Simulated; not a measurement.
# AgF: how the free axis answers a strain

AgF, Fm-3m, a = 4.960 Å. The program: PBE+D3(BJ), PAW, 420 eV, Γ-centred 12×12×8 mesh on 4 atoms, Gaussian smearing 0.10 eV; no spin polarisation. Series: biaxial strain in the a-b plane, c and atoms relaxed; x is the strain in per cent. The axes a, b, c are those of the computed cell (3.507, 3.507, 4.960 Å), along [1 1 0], [-1 1 0], [0 0 1] of the cell named above. y is the change of c in per cent of 4.960 Å.

| x (%) | y (%) |
| --- | --- |
| -3.0 | 4.13 |
| -2.0 | 2.80 |
| -1.0 | 1.46 |
| 0.0 | 0.00 |
| 1.0 | ? |
| 2.0 | -2.51 |
| 3.0 | -3.57 |

Q: Fit y = c1 x + c2 x² to the other rows, say what c1 measures, and predict the missing y.

A: Least squares on the rows shown. y = −1.302 x + 0.03261 x². With no stress along c, c1 = −2C12/C11 = -1.302. With a term in x³ added, the coefficient of x becomes -1.384, 6 % more, which shows how far this figure hangs on the form. At x = 1.0 the fit asked for gives -1.27 %. The run gave -1.37 %, so the fit is 0.10 % too high, within twice the rms miss on the fitted rows (0.07 %).

Wall-clock times with 4 atoms in the input, where recorded: PBE+D3(BJ) single point, 8.9 s; PBE+D3(BJ) cell relaxation (6 runs), 52 s to 1.8 min each. They ran on one thread (processor not recorded). Each time covers all that its run computed. The program was a development build.
